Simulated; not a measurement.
# TiO2: checking an input

We look at TiO2: a measured crystal structure (space group I4_1/amd), with 6 atoms per cell. Source: COD entry 5000223, which need not be the ambient phase.

All numbers below come from DFT, r2SCAN, PAW, plane waves, scalar-relativistic.

```yaml
crystal:
  lattice:
    - [-1.8946, 1.8946, 4.7685]
    - [1.8946, -1.8946, 4.7685]
    - [1.8946, 1.8946, -4.7685]
  atoms:
    - { symbol: Ti, position: [0.0, 0.0, 0.0], spin: 1.0 }
    - { symbol: Ti, position: [0.75, 0.25, 0.5], spin: 1.0 }
    - { symbol: O, position: [0.2079, 0.2079, 0.0] }
    - { symbol: O, position: [0.9579, 0.4579, 0.5] }
    - { symbol: O, position: [0.5421, 0.0421, 0.5] }
    - { symbol: O, position: [0.7921, 0.7921, 0.0] }
magnetization:
  spin_polarized: true
hamiltonian:
  xc: r2scan
  pseudopotentials: { kind: paw }
basis:
  ecutwfc: 500
kpoints:
  mp_grid: { grid: [5, 5, 7] }
scf:
  occupations: { method: fermi_dirac, width: 0.1 }
  lower_state_search: "off"
  algorithm: density_mixing
  max_iter: 70
  mixing: { algorithm: broyden, ndim: 8, beta: 2.0 }
output:
  forces: true
  stress: true
```

Gaps of semilocal functionals run low against measured ones. Only one magnetic start was run, with no search, so the state need not be the lowest.

Command:
```sh
dft run input.yaml --threads 2 --pin off --max-ram 5120MiB --backend cpu --events-out ev --progress --plain --runs-dir out
```

Machine: 2 threads of Arm Neoverse V1 (shared host).

Does the program run this input?

No, it refuses it: invalid value for `scf.mixing.beta`: must be finite and in (0, 1]; got 2

What has to change?

The setting at fault is “Broyden, β 2.0, history 8”: with the default settings (Broyden mixing, preconditioner none) the same cell converges in 17 iterations, non-magnetic, a gap of 2.50 eV on the k-mesh. Changes that cure it: β lowered to 0.5 (15 iterations).
